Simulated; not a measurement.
# Property card for BaIF

Method: DFT PBE, scalar-relativistic, plane waves, PAW.

Plane waves to 420 eV, a k mesh through Γ of 6×6×4 on the computed 6-atom cell and Gaussian smearing (0.02 eV); no spin polarisation.

The structure is relaxed at this level of theory with its symmetry kept. Whether it is the stable form of this composition wasn't checked.

```cif
data_structure
_symmetry_space_group_name_H-M 'P4/nmm:1'
_symmetry_Int_Tables_number 129
_cell_length_a 4.6504
_cell_length_b 4.6504
_cell_length_c 8.3756
_cell_angle_alpha 90.000
_cell_angle_beta 90.000
_cell_angle_gamma 90.000
_cell_volume 181.13
loop_
_atom_site_label
_atom_site_type_symbol
_atom_site_symmetry_multiplicity
_atom_site_Wyckoff_symbol
_atom_site_fract_x
_atom_site_fract_y
_atom_site_fract_z
_atom_site_occupancy
Ba1 Ba 2 c 0.50000 0.00000 0.16630 1
I1 I 2 c 0.50000 0.00000 0.65503 1
F1 F 2 a 0.00000 0.00000 0.00000 1
```

```
Space group                                                                                                                                 : P4/nmm (No. 129)
Volume per atom                                                                                                                             : 30.19 Å³
Formation energy from the elements' standard states (uncorrected)                                                                           : -2.898 eV/atom
Kohn–Sham band gap                                                                                                                          : 4.05 eV, direct at Γ
Löwdin character of the top 1 eV of the valence band                                                                                        : I 5p 94 %
Electron masses at the edge by Cartesian direction of the standard setting (m_e; degenerate bands sorted by energy; no spin-orbit coupling) : x: 0.40; y: 0.40; z: 1.1
Hole masses at the edge by Cartesian direction of the standard setting (m_e; degenerate bands sorted by energy; no spin-orbit coupling)     : x: 1.9, 0.43; y: 1.9, 0.43; z: 6.4, 6.4
Electronic dielectric constant xx, yy, zz of the standard setting (independent particles)                                                   : 4.0, 4.0, 3.9
Bader charges (e)                                                                                                                           : Ba (2 in the cell) 1.59, I (2 in the cell) -0.74, F (2 in the cell) -0.85
```

Spin-orbit coupling is left out, which matters for the bands of heavy elements.

Timing: 14 of the runs behind this took 3.5 s to 7.6 min of wall time each (median 83 s), on 1 to 2 threads of Arm Neoverse V1 (where recorded). For example: PBE cell relaxation, 83 s on 2 threads; PBE fixed-volume relaxation (6 runs), 76 s to 2.3 min each on one thread; PBE single point, 2.4 min on one thread. Launch command of the longest: `dft run input.yaml --threads 1 --pin off --max-ram 2560MiB --backend cpu --events-out ev --progress --plain --runs-dir out`. The times give a sense of scale, and aren't a controlled comparison. Some hosts were shared, so the times are rough. The program was a development build.
